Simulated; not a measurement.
Crystal: BaCoSO.

```xyz
8
Lattice="2.0177 -6.4569 0.0000 2.0177 6.4569 0.0000 0.0000 0.0000 6.1795" Properties=species:S:1:pos:R:3 pbc="T T T"
Ba    2.0177    1.4673    4.6347
Ba    2.0177   -1.4673    1.5449
Co    2.0177    5.2383    4.6347
Co    2.0177   -5.2383    1.5449
S     2.0177   -2.4592    4.6347
S     2.0177    2.4592    1.5449
O     0.0000    0.0000    0.0000
O     0.0000    0.0000    3.0898
```

The cell is a database's computed one.

Base run:

* Program: an electronic-structure code
* Functional: PBE
* Potentials or basis: built-in PAW
* Cutoff: 420 eV (not typed: the program's choice for these potentials)
* k mesh: 7 × 7 × 5
* Occupations: fermi-dirac, width 0.05 eV
* Spin: collinear spin, ferrimagnetic start
* Starting moments: [0.0, 0.0, 2.0, -1.0, 0.0, 0.0, 0.0, 0.0] μB

Its results: band gap on the k mesh 0.22 eV, indirect (least direct gap 0.24 eV); pressure -3.7 GPa; largest force 0.416 eV/Å.

**Question.** The run is repeated on the same cell with these changes: spin from collinear spin, ferrimagnetic start to no spin polarisation. What comes out?

**Answer.** Band gap on the k mesh none (metal or under the smearing width); pressure -7.4 GPa; largest force 1.272 eV/Å.

Caveats: odd divisions of the mesh miss points on the zone boundary, where band edges often lie, so the gap on the mesh can be too wide (some runs); spin-orbit coupling is left out, which moves the levels of the heavy elements (some runs); semilocal functionals often make such compounds metallic where correlation or magnetic order opens a gap, which also shifts bond lengths (some runs); forces of over 1 eV/Å show positions far from the minimum, so gaps and moduli don't describe the material at rest (some runs).

A k mesh can miss the band edges.

Timing: of two timed runs behind this (PBE single point; inputs of 8 atoms), the shorter took 7.9 s of wall time and the longer 39 s, on 4 threads of Arm Neoverse V2. Launch command: `dft run input.yaml --threads 4 --pin off --max-ram 11264MiB --backend cpu --events-out ev --progress --plain --runs-dir out`. The hosts were shared, so the times are rough. The program was a development build.
